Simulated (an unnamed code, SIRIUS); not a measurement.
This is a calculation of TiSi for SIRIUS 7.10.0. Atoms were shifted at random by some hundredths of an Å from the given cell, which wasn't relaxed again for these runs. The cell comes from a database or a generator and needn't be the stable form of this composition.

Contents of sirius.json:

```json
{
  "control": {
    "processing_unit": "cpu",
    "verbosity": 2,
    "num_bands_to_print": 15,
    "print_forces": true,
    "print_stress": true
  },
  "parameters": {
    "electronic_structure_method": "pseudopotential",
    "xc_functionals": ["XC_GGA_X_PBE_SOL", "XC_GGA_C_PBE_SOL"],
    "gk_cutoff": 9.2,
    "pw_cutoff": 18.4,
    "ngridk": [7, 10, 10],
    "shiftk": [0, 0, 0],
    "smearing": "fermi_dirac",
    "smearing_width": 0.0018374661,
    "num_bands": 15,
    "num_mag_dims": 0,
    "num_dft_iter": 100,
    "energy_tol": 1e-08,
    "density_tol": 1e-06
  },
  "iterative_solver": {
    "type": "davidson",
    "min_tolerance": 1e-09,
    "tolerance_scale": [0.1, 0.25]
  },
  "mixer": {
    "type": "anderson",
    "beta": 0.7,
    "max_history": 8
  },
  "settings": {
    "tol_ne": 1e-10,
    "pseudo_grid_cutoff": 6.5
  },
  "unit_cell": {
    "lattice_vectors": [
      [1.0, 0.0, 0.0],
      [0.0, 0.475578113841, 0.563177078713],
      [0.0, -0.475578113841, 0.563177078713]
    ],
    "lattice_vectors_scale": 7.1789731714,
    "atom_coordinate_units": "lattice",
    "atom_types": ["Ti", "Si"],
    "atom_files": {
      "Ti": "Ti.json",
      "Si": "Si.json"
    },
    "atoms": {
      "Ti": [
        [0.001842, 0.045291, 0.059441]
      ],
      "Si": [
        [0.502962, 0.555854, 0.565625]
      ]
    }
  }
}
```

Potentials or basis: PseudoDojo 0.4.1 PBEsol standard (scalar relativistic).

The run is started by

```console
$ upf_to_json Ti.upf
$ upf_to_json Si.upf
$ OMP_NUM_THREADS=1 sirius.scf --input=sirius.json --output=out.json --task=0
```

Problem. What does the same run look like in the unnamed code? Potentials or basis there: all-electron LAPW, scalar-relativistic.

Solution. As run (cutoffs and basis follow the program's own potentials, and thresholds, step limits or extra output files can differ):

File input.yaml:

```yaml
crystal:
  lattice:
    - [3.798949, 0.0, 0.0]
    - [0.0, 1.806697, 2.139481]
    - [0.0, -1.806697, 2.139481]
  atoms:
    - { symbol: Ti, position: [0.001842, 0.045291, 0.059441] }
    - { symbol: Si, position: [0.502962, 0.555854, 0.565625] }
kpoints:
  mp_grid: { grid: [7, 10, 10] }
scf:
  occupations: { method: fermi_dirac, width: 0.05 }
hamiltonian:
  xc: pbesol
  pseudopotentials: { kind: all_electron, lapw: { basis_error: 0.001 } }
output:
  forces: true
  stress: true
  eigenvalues: true
  populations: true
```

Potentials or basis: all-electron LAPW, scalar-relativistic.

Command:

```sh
$ dft run input.yaml --threads 1 --pin off --max-ram 3072MiB --backend cpu --events-out ev --progress --plain --runs-dir out
```

Both were run:

|  | SIRIUS | unnamed code |
| --- | --- | --- |
| Pressure | -4.5 GPa | -4.5 GPa |
| Largest force | 0.068 eV/Å | 0.067 eV/Å |

Where the unnamed code's input types no cutoff or centring, it takes its own default and a Γ-centred mesh.

The undisturbed cell isn't at this level's minimum, so the move can lower the energy.

Pressure is positive in compression.

Wall-clock times with 2 atoms in the input: PBEsol single point in the unnamed code, 66 s on one thread of Arm Neoverse V1. The times give a sense of scale. The hosts were shared, so the times are rough. The unnamed code was a development build.
